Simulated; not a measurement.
The system is BaNiSn3.

```
Ba Sn Ni
1.0
    -2.41899    2.41899    5.50553
     2.41899   -2.41899    5.50553
     2.41899    2.41899   -5.50553
Ba Sn Ni
1 3 1
Direct
  0.00098 0.00098 0.00000
  0.75009 0.25009 0.50000
  0.42732 0.42732 0.00000
  0.25009 0.75009 0.50000
  0.65982 0.65982 0.00000
```

The cell comes from a database or a generator and needn't be the stable form of this composition.

- Program: an electronic-structure code
- Task: single point
- Functional: PBE
- Potentials or basis: built-in PAW
- Cutoff: 420 eV (not typed: the program's choice for these potentials)
- k mesh: 8 × 8 × 8
- Occupations: fermi-dirac, width 0.05 eV
- Spin: collinear spin, ferromagnetic start
- Starting moments: [0.0, 0.0, 0.0, 0.0, 1.0] μB

On this cell: pressure 1.0 GPa; largest force 0.051 eV/Å; net moment 0.00 μB per cell; band gap on the k mesh none (metal or under the smearing width).

The same run follows on a disturbed copy (atoms moved at random, drawn with an rms of 0.05 Å):

```
Ba Sn Ni
1.0
    -2.41899    2.41899    5.50553
     2.41899   -2.41899    5.50553
     2.41899    2.41899   -5.50553
Ba Sn Ni
1 3 1
Direct
  0.00359 0.99714 0.99504
  0.75425 0.25212 0.50343
  0.42398 0.42078 0.99813
  0.24247 0.75167 0.50178
  0.67561 0.65696 0.01483
```

Task: What does the disturbed cell give?

Result: The energy (extrapolated to zero smearing) moves by +8.2 meV/atom; pressure 1.2 GPa; largest force 0.600 eV/Å; net moment 0.00 μB per cell; band gap on the k mesh none (metal or under the smearing width).

Forces in eV/Å, atoms in the order of the input:
```
Ba   0.098  0.008 -0.101
Sn  -0.037 -0.057 -0.136
Sn   0.027  0.049  0.269
Sn  -0.140  0.553  0.184
Ni   0.052 -0.553 -0.217
```

Stress tensor (GPa, compression positive):
```
 1.15  0.02 -0.01
 0.02  1.70  0.54
-0.01  0.54  0.62
```

Caveats: the starting moments weren't kept.

Of two timed runs behind this (PBE single point; inputs of 5 atoms), the shorter needed 55 s of wall time and the longer 4.1 min, on 2 threads of Arm Neoverse V1. Launch command: `dft run input.yaml --threads 2 --pin off --max-ram 5120MiB --backend cpu --events-out ev --progress --plain --runs-dir out`. The hosts were shared with other jobs. The program was a development build.
